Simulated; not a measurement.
## TaRu: band structure with LDA

The system is TaRu.

```
Ta Ru
1.0
     1.65412   -2.34161    0.00000
     1.65412    2.34161    0.00000
     0.00000    0.00000    4.16242
Ta Ru
1 1
Direct
  0.50000 0.50000 0.50000
  0.00000 0.00000 0.00000
```

The cell comes from a database or a generator and needn't be the stable form of this composition.

| Quantity | Value |
| --- | --- |
| Program | unnamed code |
| Task | band structure |
| Functional | LDA |
| Potentials or basis | built-in PAW |
| Cutoff | 420 eV (not typed: the program's choice for these potentials) |
| k mesh | 10 × 10 × 7 |
| Occupations | fermi-dirac, width 0.05 eV |
| Spin | no spin polarisation |
| Path | [["G", "X", "S", "R", "A", "Z", "G", "Y", "X1", "A1", "T", "Y"], ["Z", "T"]] |
| Points for each segment of the path | 14 |

```json
{
  "Pressure": "-14.0 GPa",
  "Band gap on the k mesh": "none (metal or under the smearing width)"
}
```

Stress tensor (GPa, compression positive):
```
-12.90   0.00   0.00
  0.00 -14.97   0.00
  0.00   0.00 -14.07
```

Levels at the corners of the path, in eV from the Fermi level:
| point | band 10 | band 11 | band 12 | band 13 | band 14 | band 15 | band 16 | band 17 | band 18 | band 19 |
| --- | --- | --- | --- | --- | --- | --- | --- | --- | --- | --- |
| Γ | -5.44 | -3.64 | -2.66 | -1.61 | -0.33 | -0.33 | 0.97 | 2.54 | 3.49 | 3.66 |
| X | -4.45 | -4.35 | -3.70 | -1.50 | 1.28 | 1.55 | 2.45 | 2.94 | 3.21 | 5.02 |
| S | -4.01 | -3.03 | -2.60 | -1.87 | -1.51 | -0.73 | 0.02 | 2.81 | 3.46 | 3.87 |
| R | -5.22 | -3.41 | -3.06 | -0.29 | 0.58 | 0.95 | 1.31 | 2.32 | 3.60 | 3.97 |
| A | -3.34 | -3.24 | -3.16 | -2.81 | -2.34 | 0.94 | 1.36 | 3.21 | 3.41 | 7.97 |
| Z | -5.19 | -3.01 | -1.86 | -1.35 | -1.00 | -0.71 | -0.49 | 0.05 | 2.33 | 2.52 |
| Γ | -5.44 | -3.64 | -2.66 | -1.61 | -0.33 | -0.33 | 0.97 | 2.54 | 3.49 | 3.66 |
| Y | -5.34 | -5.07 | -4.09 | 0.60 | 1.10 | 1.87 | 3.05 | 4.00 | 5.25 | 6.50 |
| X1 | -4.45 | -4.35 | -3.70 | -1.50 | 1.28 | 1.55 | 2.45 | 2.94 | 3.21 | 5.02 |
| A1 | -3.34 | -3.24 | -3.16 | -2.81 | -2.34 | 0.94 | 1.36 | 3.21 | 3.41 | 7.97 |
| T | -3.65 | -3.59 | -2.92 | -2.04 | -1.09 | 0.14 | 1.15 | 1.71 | 6.39 | 6.88 |
| Y | -5.34 | -5.07 | -4.09 | 0.60 | 1.10 | 1.87 | 3.05 | 4.00 | 5.25 | 6.50 |
| Z | -5.19 | -3.01 | -1.86 | -1.35 | -1.00 | -0.71 | -0.49 | 0.05 | 2.33 | 2.52 |
| T | -3.65 | -3.59 | -2.92 | -2.04 | -1.09 | 0.14 | 1.15 | 1.71 | 6.39 | 6.88 |

It took 4 s on 2 threads of Arm Neoverse V2, with other jobs on the host, peak memory 0.39 GiB.

Caveat: spin-orbit coupling is left out, which moves the levels of the heavy elements; the PAW data sets come from PBE, with cores solved anew for the run's functional, which leaves a small shift of forces and pressure.
